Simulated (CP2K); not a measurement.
**TiPd under changes of volume**

One of the cells (16.079 Å³/atom); the others are scaled copies at fixed shape and fractional positions:

```
CELL_PARAMETERS angstrom
3.18000 0.00000 0.00000
0.00000 3.18000 0.00000
0.00000 0.00000 3.18000
ATOMIC_POSITIONS crystal
Pd 0.00000 0.00000 0.00000
Ti 0.50000 0.50000 0.50000
```

```yaml
Program: CP2K 2026.2
Functional: PBEsol
Potentials_or_basis: POTENTIAL_UZH Pd GTH-PBE-q18, Ti GTH-PBE-q12; TZVP-MOLOPT-PBE-GTH basis
Density_cutoff: 6803 eV
k_mesh: 8 × 8 × 8
Occupations: fermi-dirac, width 0.05 eV
Spin: no spin polarisation
```

| volume (Å³/atom) | energy over the lowest point (meV/atom) | pressure (GPa) |
| --- | --- | --- |
| 15.114 | 4.29 | 4.1 |
| 15.436 | 0.00 | 0.3 |
| 15.757 | 2.93 | -3.1 |
| 16.079 | ? | ? |
| 16.400 | 27.40 | -8.8 |
| 16.722 | 47.60 | -11.2 |
| 17.043 | 72.34 | -13.3 |

Problem. What does the run at 16.079 Å³/atom give?

Solution. Energy over the lowest point 12.30 meV/atom; pressure -6.1 GPa.

Worked out: A Birch-Murnaghan fit of order 3 (a polynomial in V^(-2/3)) to the other rows has its minimum at 15.46 Å³/atom with B0 = V·E''(V) = 171 GPa and B' = 4.5. It gives 12.31 meV/atom at 16.079 Å³/atom, against the run's 12.30, and -dE/dV = -6.2 GPa, against -6.1.

Energies are extrapolated to zero smearing.

Caveats: the potentials were made for another functional, which shifts forces and pressure; the basis of atomic orbitals isn't converged, which shifts pressures, moduli and gaps.

Timing: 7 timed runs behind this (PBEsol single point; inputs of 2 atoms) took 60 to 86 s of wall time each (median 65 s), on one thread of Arm Neoverse V2. Launch command: `OMP_NUM_THREADS=1 cp2k.psmp -i tipd_eos.inp -o tipd_eos.out`. The hosts were shared, so the times are rough.
